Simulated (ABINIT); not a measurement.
# HfS2 (P-3m1) in ABINIT: further runs

One crystal, HfS2, is run at these levels: LDA, PBE; tasks: single point.

All numbers are computed with ABINIT 10.8.3 (patched build); they aren't measurements. Logs are shortened: lines on timing, memory, paths and dates and some standing lists are left out, and cuts for length are marked. The log counts tension as positive stress, the text compression.

### Step 1. Starting point

The structure is trigonal, space group P-3m1 (No. 164). The conventional cell has a = 3.640 Å, b = 3.640 Å, c = 6.056 Å, α = 90.00°, β = 90.00°, γ = 120.00°. Hf (site symmetry -3m) has 6 S at 2.54 Å as nearest neighbours. S (site symmetry 3m) is surrounded by 3 Hf at 2.54 Å.

The cell is a database's computed one.

### Step 2. Single point, LDA

File run.abi:

```
# Pseudopotentials
pp_dirpath "./"
pseudos "Hf.upf, S.upf"

# Structure
acell 3*1.0 Angstrom
rprim
     3.6396641800     0.0000000000     0.0000000000
    -1.8198320900     3.1520416411     0.0000000000
     0.0000000000     0.0000000000     6.0555624700
ntypat 2
znucl 72 16
natom 3
typat 1 2 2
xred
     0.0000000000     0.0000000000     0.0000000000
     0.3333333333     0.6666666667     0.2360479500
     0.6666666667     0.3333333333     0.7639520500

# Plane-wave basis
ecut 25.0

# k points
kptopt 1
ngkpt 6 6 4
nshiftk 1
shiftk 0.0 0.0 0.0

# Exchange and correlation
ixc 7

# Bands and occupations
nband 16
occopt 3
tsmear 0.05 eV

# SCF cycle
nstep 100
tolvrs 1.0e-10

# Output
iomode 3
prtwf 0
prteig 0
prtebands 0
enunit 2
prtvol 2
prtden 1
prtvha 1
prtvclmb 1
prtpot 1
prtelf 1
```

Potentials or basis: PseudoDojo NC SR LDA v0.4.1 standard.

Launch:

```bash
$ abinit run.abi > log 2>&1
```

run.abo:

```text
.Version 10.8.3 of ABINIT
 Symmetries : space group P-3 m 1 (#164); Bravais hP (primitive hexag.)
================================================================================
 Values of the parameters that define the memory need of the present run
     intxc =       0    ionmov =       0      iscf =       7    lmnmax =       8
     lnmax =       8     mgfft =      54  mpssoang =       4    mqgrid =    3001
     natom =       3  nloc_mem =       1    nspden =       1   nspinor =       1
    nsppol =       1      nsym =      12    n1xccc =    2501    ntypat =       2
    occopt =       3   xclevel =       1
       mpw =        2820          nfft =       55296          nkpt =          24
================================================================================
================================================================================

--------------------------------------------------------------------------------
------------- Echo of variables that govern the present computation ------------
--------------------------------------------------------------------------------
 -outvars: echo values of preprocessed input variables --------
            acell      1.8897261259E+00  1.8897261259E+00  1.8897261259E+00 Bohr
              amu      1.78490000E+02  3.20660000E+01
             ecut      2.50000000E+01 Hartree
           enunit           2
              ixc           7
         kptrlatt        6    0    0      0    6    0      0    0    4
          kptrlen      4.12678109E+01
            natom           3
            nband          16
            ngfft          32      32      54
             nkpt          24
            nstep         100
             nsym          12
           ntypat           2
           occopt           3
        prtebands           0
           prteig           0
           prtelf           1
           prtpot           1
         prtvclmb           1
           prtvha           1
           prtvol           2
            prtwf           0
            rprim      3.6396641800E+00  0.0000000000E+00  0.0000000000E+00
                      -1.8198320900E+00  3.1520416411E+00  0.0000000000E+00
                       0.0000000000E+00  0.0000000000E+00  6.0555624700E+00
[... 388 lines left out ...]
   1.42696    4.14105    4.17702    4.17702    6.08493    6.08493    6.74917    9.40775
 kpt#   2, nband= 16, wtk=  0.04167, kpt=  0.1667  0.0000  0.0000 (reduced coord)
 -57.78292  -26.43102  -26.38344  -26.34571   -8.45450   -7.13223   -0.03292    1.10892
   1.58770    2.57415    3.55265    4.16000    5.99965    6.85554    7.21023    9.18012
 kpt#   3, nband= 16, wtk=  0.04167, kpt=  0.3333  0.0000  0.0000 (reduced coord)
 -57.77979  -26.47979  -26.41201  -26.36761   -7.77033   -7.19635    0.12214    1.12562
   1.19133    1.76966    3.02008    3.25357    5.56997    7.71344    7.98237   10.02927
 kpt#   4, nband= 16, wtk=  0.02083, kpt=  0.5000  0.0000  0.0000 (reduced coord)
 -57.77821  -26.52681  -26.40250  -26.37842   -7.50987   -7.07094   -0.64509    1.34515
   1.74191    1.77258    2.42688    2.96963    5.40185    8.10786    8.10959   10.37226
 kpt#   5, nband= 16, wtk=  0.04167, kpt=  0.1667  0.1667  0.0000 (reduced coord)
 -57.78057  -26.44638  -26.41721  -26.37133   -7.93672   -7.20122    0.56183    0.91185
   1.17836    1.85516    2.57833    3.71457    6.33477    6.92898    8.06121    9.07356
 kpt#   6, nband= 16, wtk=  0.08333, kpt=  0.3333  0.1667  0.0000 (reduced coord)
 -57.77822  -26.50197  -26.40545  -26.40122   -7.41590   -7.17611   -0.15837    0.93347
[... 40 lines left out ...]
 kpt#  20, nband= 16, wtk=  0.04167, kpt=  0.3333  0.0000  0.5000 (reduced coord)
 -57.77979  -26.47977  -26.41210  -26.36756   -7.68633   -7.28789   -0.02060    0.67008
   1.70682    2.00950    3.11271    3.32859    5.44260    7.77273    8.01023    9.79317
 kpt#  21, nband= 16, wtk=  0.02083, kpt=  0.5000  0.0000  0.5000 (reduced coord)
 -57.77821  -26.52675  -26.40261  -26.37850   -7.56843   -6.99048   -0.73631    0.86099
   1.63265    1.89633    3.15132    3.30731    5.24933    8.09911    8.14843    9.85159
 kpt#  22, nband= 16, wtk=  0.04167, kpt=  0.1667  0.1667  0.5000 (reduced coord)
 -57.78057  -26.44637  -26.41738  -26.37134   -7.79396   -7.37102    0.45746    0.66354
   1.63188    2.16840    2.51828    3.48532    6.52699    6.60126    8.21533    9.29670
 kpt#  23, nband= 16, wtk=  0.08333, kpt=  0.3333  0.1667  0.5000 (reduced coord)
 -57.77821  -26.50194  -26.40546  -26.40122   -7.43735   -7.14734   -0.23157    0.63170
   1.61533    2.04982    2.31875    3.06775    6.12065    7.49612    8.10836    9.60078
 kpt#  24, nband= 16, wtk=  0.01389, kpt=  0.3333  0.3333  0.5000 (reduced coord)
 -57.77742  -26.46758  -26.46758  -26.39828   -7.19561   -7.19561    0.44759    0.56562
   0.56562    2.14907    2.43610    2.43610    6.83436    7.51584    7.51584   10.32864
 Total charge density [el/Bohr^3]
)     Maximum=    6.5912E-01  at reduced coord.    0.9375    0.8750    0.9630
)Next maximum=    6.5912E-01  at reduced coord.    0.9375    0.0625    0.9630
)     Minimum=    1.2661E-03  at reduced coord.    0.0000    0.0000    0.5000
)Next minimum=    1.2873E-03  at reduced coord.    0.0313    0.0000    0.5000
   Integrated=    2.4000E+01

--- !EnergyTerms
iteration_state     : {dtset: 1, }
comment             : Components of total free energy in Hartree
kinetic             :  2.20910842476677E+01
hartree             :  1.85383039824865E+01
xc                  : -2.04599764108700E+01
Ewald energy        : -4.65583702050105E+01
psp_core            :  2.00835290966714E+00
local_psp           : -5.99905614879542E+01
non_local_psp       :  5.63332971605927E+00
internal            : -7.87378372479541E+01
'-kT*entropy'       : -8.39711718061434E-08
total_energy        : -7.87378373319252E+01
total_energy_eV     : -2.14256570381224E+03
band_energy         : -1.03979395196707E+01
...

 Cartesian components of stress tensor (hartree/bohr^3)
  sigma(1 1)=  1.78331929E-04  sigma(3 2)=  0.00000000E+00
  sigma(2 2)=  1.78331929E-04  sigma(3 1)=  0.00000000E+00
  sigma(3 3)=  1.22294143E-04  sigma(2 1)=  0.00000000E+00

-Cartesian components of stress tensor (GPa)         [Pressure= -4.6971E+00 GPa]
- sigma(1 1)=  5.24670650E+00  sigma(3 2)=  0.00000000E+00
- sigma(2 2)=  5.24670650E+00  sigma(3 1)=  0.00000000E+00
- sigma(3 3)=  3.59801791E+00  sigma(2 1)=  0.00000000E+00

== END DATASET(S) ==============================================================
================================================================================

 -outvars: echo values of variables after computation  --------
            acell      1.8897261259E+00  1.8897261259E+00  1.8897261259E+00 Bohr
           etotal     -7.8737837332E+01
            fcart     -2.6099229997E-29 -1.5068397464E-29 -0.0000000000E+00
                       5.2198459994E-29  2.1095756450E-28 -6.0466741822E-03
                      -2.6099229997E-29 -1.9588916704E-28  6.0466741822E-03
            rprim      3.6396641800E+00  0.0000000000E+00  0.0000000000E+00
                      -1.8198320900E+00  3.1520416411E+00  0.0000000000E+00
                       0.0000000000E+00  0.0000000000E+00  6.0555624700E+00
           strten      1.7833192917E-04  1.7833192924E-04  1.2229414305E-04
                       0.0000000000E+00  0.0000000000E+00  0.0000000000E+00
           xangst      0.0000000000E+00  0.0000000000E+00  0.0000000000E+00
                      -4.5901713174E-16  2.1013610941E+00  1.4294031071E+00
                       1.8198320900E+00  1.0506805470E+00  4.6261593629E+00
             xred      0.0000000000E+00  0.0000000000E+00  0.0000000000E+00
                       3.3333333333E-01  6.6666666667E-01  2.3604795000E-01
                       6.6666666667E-01  3.3333333333E-01  7.6395205000E-01
 Calculation completed.
```

Run time: 40 s. Hardware: 1 thread of Arm Neoverse V1, shared host; peak memory 0.08 GiB.

What came out:

```yaml
Free_energy: -2142.5657 eV
Largest_force: 0.311 eV/Å
Band_gap_on_the_k_mesh: 1.07 eV, indirect (least direct gap 1.84 eV)
Valence_electrons_inside_the_program's_atomic_spheres: Hf 8.34; S 3.94
```

Forces in eV/Å, atoms in the order of the input:
```
Hf   0.000  0.000  0.000
S    0.000  0.000 -0.311
S    0.000  0.000  0.311
```

Caveat: the cutoff is too short for stress, so the log's stress isn't used; spin-orbit coupling is left out, which moves the levels of the heavy elements. A hybrid or GW would open this gap; LDA tends to underestimate it.

### Step 3. Single point, PBE, spin-orbit coupling, no magnetisation

File run.abi:

```
# Pseudopotentials
pp_dirpath "./"
pseudos "Hf.upf, S.upf"

# Structure
acell 3.63966418 3.63966418 6.05556247 Angstrom
rprim
     1.0000000000     0.0000000000     0.0000000000
    -0.5000000000     0.8660254038     0.0000000000
     0.0000000000     0.0000000000     1.0000000000
ntypat 2
znucl 72 16
natom 3
typat 1 2 2
xred
     0.0000000000     0.0000000000     0.0000000000
     0.3333333333     0.6666666667     0.2360479500
     0.6666666667     0.3333333333     0.7639520500

# Plane-wave basis
ecut 25.0

# k points
kptopt 1
ngkpt 6 6 4
nshiftk 1
shiftk 0.0 0.0 0.0

# Exchange and correlation
ixc 11

# Bands and occupations
nband 32
occopt 3
tsmear 0.05 eV

# Spin
nspinor 2
nspden 1
so_psp 2*1

# SCF cycle
nstep 100
tolvrs 1.0e-10

# Output
iomode 3
prtwf 0
prtden 0
prteig 0
prtebands 0
```

Potentials or basis: PseudoDojo NC FR PBE v0.4 standard.

Launch:

```bash
$ mpirun --bind-to none -np 4 abinit run.abi > log 2>&1
```

Run time: 59 s. Hardware: 4 MPI ranks of Arm Neoverse V2, shared host; peak memory 0.32 GiB.

It converged, with:

```
Free energy                                           : -2143.7308 eV
Pressure                                              : 1.6 GPa
Largest force                                         : 0.188 eV/Å
Band gap on the k mesh                                : 1.17 eV, indirect (least direct gap 1.98 eV)
Valence electrons inside the program's atomic spheres : Hf 8.32; S 3.96
```

Forces on the atoms (eV/Å):
```
Hf   0.000  0.000  0.000
S    0.000  0.000  0.188
S    0.000  0.000 -0.188
```

Stress tensor (GPa, compression positive):
```
1.38 0.00 0.00
0.00 1.38 0.00
0.00 0.00 2.08
```

Levels at points of the mesh, in eV from the valence-band top:
```csv
k point,band 20,band 21,band 22,band 23,band 24,band 25,band 26,band 27,band 28,band 29
"(0.00, 0.00, 0.00)",-0.20,-0.04,-0.04,0.00,0.00,1.98,1.98,2.02,2.02,2.75
"(0.50, 0.00, 0.00)",-2.40,-1.79,-1.79,-1.24,-1.24,1.31,1.31,3.93,3.93,4.20
"(0.00, 0.00, 0.50)",-1.63,-0.23,-0.23,-0.09,-0.09,1.97,1.97,1.99,1.99,2.98
"(0.50, 0.00, 0.50)",-2.30,-1.16,-1.16,-0.87,-0.87,1.17,1.17,3.94,3.94,4.22
```

Caveat: the cutoff is short for stress, so the pressure is rough; this functional lacks dispersion, which binds the layers, so the pressure and a relaxed spacing across them are unreliable.
